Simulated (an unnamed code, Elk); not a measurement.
# ZnS: Fourier components of the all-electron density

```xyz
2
Lattice="0.0000 2.7046 2.7046 2.7046 0.0000 2.7046 2.7046 2.7046 0.0000" Properties=species:S:1:pos:R:3 pbc="T T T"
Zn    0.0000    0.0000    0.0000
S     4.0570    4.0570    4.0570
```

Atoms are numbered in the order listed.

The cell is COD entry 9000107, as deposited and not checked against the literature; nothing was relaxed.

These are results of DFT, PBE, all-electron APW+lo, Dirac cores, scalar-relativistic bands in Elk 11.2.3 with local patches, not measurements.

Settings: a Γ-centred 9×9×9 k mesh, Fermi–Dirac smearing of 0.0272 eV, R·Kmax = 8 on the mean sphere radius, lmax = 10, no spin polarisation; local orbitals for empty d or f shells were added to the species files; the unnamed code's LAPW agrees with Elk's plain run of this crystal within 0.15 eV in the gap (where the two part, Elk's levels and gaps are left out).

|F| is in electrons for the cell listed above (2 atoms), for atoms at rest (no thermal factor, no anomalous dispersion); h k l refer to that cell's reciprocal vectors, one member of each set of equal d and |F|.

```json
{"h k l": "1 0 0", "count": "8", "d (Å)": "3.1231", "sin θ/λ (1/Å)": "0.160", "F modulus (e)": "28.53"}
{"h k l": "1 0 1", "count": "6", "d (Å)": "2.7047", "sin θ/λ (1/Å)": "0.185", "F modulus (e)": "?"}
{"h k l": "1 0 -1", "count": "12", "d (Å)": "1.9125", "sin θ/λ (1/Å)": "0.261", "F modulus (e)": "31.59"}
{"h k l": "2 1 2", "count": "24", "d (Å)": "1.6310", "sin θ/λ (1/Å)": "0.307", "F modulus (e)": "?"}
{"h k l": "0 2 0", "count": "8", "d (Å)": "1.5615", "sin θ/λ (1/Å)": "0.320", "F modulus (e)": "11.22"}
{"h k l": "2 0 2", "count": "6", "d (Å)": "1.3523", "sin θ/λ (1/Å)": "0.370", "F modulus (e)": "26.40"}
{"h k l": "0 2 -1", "count": "24", "d (Å)": "1.2410", "sin θ/λ (1/Å)": "0.403", "F modulus (e)": "19.01"}
{"h k l": "2 -1 1", "count": "24", "d (Å)": "1.2096", "sin θ/λ (1/Å)": "0.413", "F modulus (e)": "9.26"}
{"h k l": "3 2 3", "count": "24", "d (Å)": "1.1042", "sin θ/λ (1/Å)": "0.453", "F modulus (e)": "23.21"}
{"h k l": "3 0 0", "count": "8", "d (Å)": "1.0410", "sin θ/λ (1/Å)": "0.480", "F modulus (e)": "16.66"}
{"h k l": "1 -2 -2", "count": "24", "d (Å)": "1.0410", "sin θ/λ (1/Å)": "0.480", "F modulus (e)": "16.69"}
{"h k l": "4 2 2", "count": "12", "d (Å)": "0.9562", "sin θ/λ (1/Å)": "0.523", "F modulus (e)": "20.82"}
{"h k l": "1 2 -2", "count": "48", "d (Å)": "0.9143", "sin θ/λ (1/Å)": "0.547", "F modulus (e)": "14.97"}
{"h k l": "3 3 4", "count": "24", "d (Å)": "0.9016", "sin θ/λ (1/Å)": "0.555", "F modulus (e)": "6.65"}
{"h k l": "3 0 3", "count": "6", "d (Å)": "0.9016", "sin θ/λ (1/Å)": "0.555", "F modulus (e)": "6.65"}
{"h k l": "1 3 4", "count": "24", "d (Å)": "0.8553", "sin θ/λ (1/Å)": "0.585", "F modulus (e)": "18.94"}
{"h k l": "0 4 1", "count": "24", "d (Å)": "0.8249", "sin θ/λ (1/Å)": "0.606", "F modulus (e)": "?"}
{"h k l": "4 2 4", "count": "24", "d (Å)": "0.8155", "sin θ/λ (1/Å)": "0.613", "F modulus (e)": "5.85"}
{"h k l": "0 0 4", "count": "8", "d (Å)": "0.7808", "sin θ/λ (1/Å)": "0.640", "F modulus (e)": "17.43"}
{"h k l": "4 0 3", "count": "24", "d (Å)": "0.7575", "sin θ/λ (1/Å)": "0.660", "F modulus (e)": "12.55"}
{"h k l": "0 3 -2", "count": "24", "d (Å)": "0.7575", "sin θ/λ (1/Å)": "0.660", "F modulus (e)": "12.55"}
{"h k l": "3 -2 1", "count": "24", "d (Å)": "0.7501", "sin θ/λ (1/Å)": "0.667", "F modulus (e)": "5.27"}
{"h k l": "2 5 1", "count": "48", "d (Å)": "0.7228", "sin θ/λ (1/Å)": "0.692", "F modulus (e)": "16.17"}
{"h k l": "1 1 5", "count": "24", "d (Å)": "0.7042", "sin θ/λ (1/Å)": "0.710", "F modulus (e)": "11.66"}
{"h k l": "4 2 -1", "count": "48", "d (Å)": "0.7042", "sin θ/λ (1/Å)": "0.710", "F modulus (e)": "11.67"}
{"h k l": "4 0 4", "count": "6", "d (Å)": "0.6762", "sin θ/λ (1/Å)": "0.739", "F modulus (e)": "15.11"}
{"h k l": "0 2 5", "count": "24", "d (Å)": "0.6609", "sin θ/λ (1/Å)": "0.757", "F modulus (e)": "10.93"}
{"h k l": "1 5 0", "count": "48", "d (Å)": "0.6560", "sin θ/λ (1/Å)": "0.762", "F modulus (e)": "4.55"}
{"h k l": "3 0 -3", "count": "36", "d (Å)": "0.6375", "sin θ/λ (1/Å)": "0.784", "F modulus (e)": "14.22"}
{"h k l": "1 3 -3", "count": "48", "d (Å)": "0.6246", "sin θ/λ (1/Å)": "0.800", "F modulus (e)": "10.31"}
```

**Question.** Fill in the row 1 0 1.

**Answer.** |F| = 13.06 e.

**Question.** Fill in the row 2 1 2.

**Answer.** |F| = 22.17 e.

**Question.** Fill in the row 0 4 1.

**Answer.** |F| = 13.64 e.

**Question.** What is F(000)?

**Answer.** The number of electrons in the cell, 46.

Wall-clock times with 2 atoms in the input: unnamed code, 17 s on one thread (processor not recorded). The unnamed code was a development build.
